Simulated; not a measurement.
Single points with r2SCAN, PAW, spin-restricted, at the geometries given.

Problem. Which of them gave these results: no gap, pressure 3.6 GPa, largest force 1.42 eV/Å, largest positive Bader charge +1.21 e?
A.
SiO2 (500 eV, 6×6×5 mesh on the cell that ran, as a rule the primitive one, fermi-dirac 0.1 eV)
```
O Si
1.0
     4.79422    0.00000    0.00000
    -2.39711    4.15191    0.00000
     0.00000    0.00000    5.32847
O Si
6 3
Cartesian
  1.2537 1.2248 4.0869
  3.1067 0.4733 2.3108
  2.8310 2.4538 0.5346
  0.4339 1.6981 1.2415
  -1.1434 2.9271 3.0177
  0.7095 3.6786 4.7938
  2.1862 0.0000 3.5525
  -1.0931 1.8933 1.7763
  1.3040 2.2586 0.0002
```
B.
K2SnSe4Br (500 eV, 7×7×7 mesh on the cell that ran, as a rule the primitive one, fermi-dirac 0.1 eV)
```cif
data_structure
_symmetry_space_group_name_H-M 'I-42m'
_symmetry_Int_Tables_number 121
_cell_length_a 8.0628
_cell_length_b 8.0628
_cell_length_c 6.9452
_cell_angle_alpha 90.000
_cell_angle_beta 90.000
_cell_angle_gamma 90.000
_cell_volume 451.50
loop_
_atom_site_label
_atom_site_type_symbol
_atom_site_symmetry_multiplicity
_atom_site_Wyckoff_symbol
_atom_site_fract_x
_atom_site_fract_y
_atom_site_fract_z
_atom_site_occupancy
Sn1 Sn 2 b 0.00000 0.00000 0.50000 1
Br1 Br 2 a 0.00000 0.00000 0.00000 1
K1 K 4 c 0.00000 0.50000 0.00000 1
Se1 Se 8 i 0.32780 0.32780 0.23630 1
```
C.
LiTaAs (500 eV, 9×9×5 mesh on the cell that ran, as a rule the primitive one, fermi-dirac 0.1 eV)
Space group P6_3mc (No. 186). a = 4.152 Å, b = 4.152 Å, c = 6.736 Å, α = 90.00°, β = 90.00°, γ = 120.00°
| atom | site | symmetry | x | y | z |
| --- | --- | --- | --- | --- | --- |
| Ta | 2b | 3m. | 0.3333 | 0.6667 | 0.0000 |
| Li | 2a | 3m. | 0.0000 | 0.0000 | 0.1590 |
| As | 2b | 3m. | 0.3333 | 0.6667 | 0.3910 |

Solution. B. The others gave SiO2: gap 6.75 eV, -0.6 GPa; LiTaAs: no gap, 6.1 GPa.

Origins: SiO2, a database entry at a rescaled volume; LiTaAs, a known structure type with other elements, at an estimated volume; K2SnSe4Br, a known structure type with other elements, at an estimated volume. Caveats for one or more cells: many states at the Fermi level without spin polarisation, so a magnetic state may lie lower.

Timing: 3 timed runs behind this (inputs of 6 to 9 atoms) took 2.3 to 5.6 min of wall time each, on one thread (processor not recorded). The program was a development build.
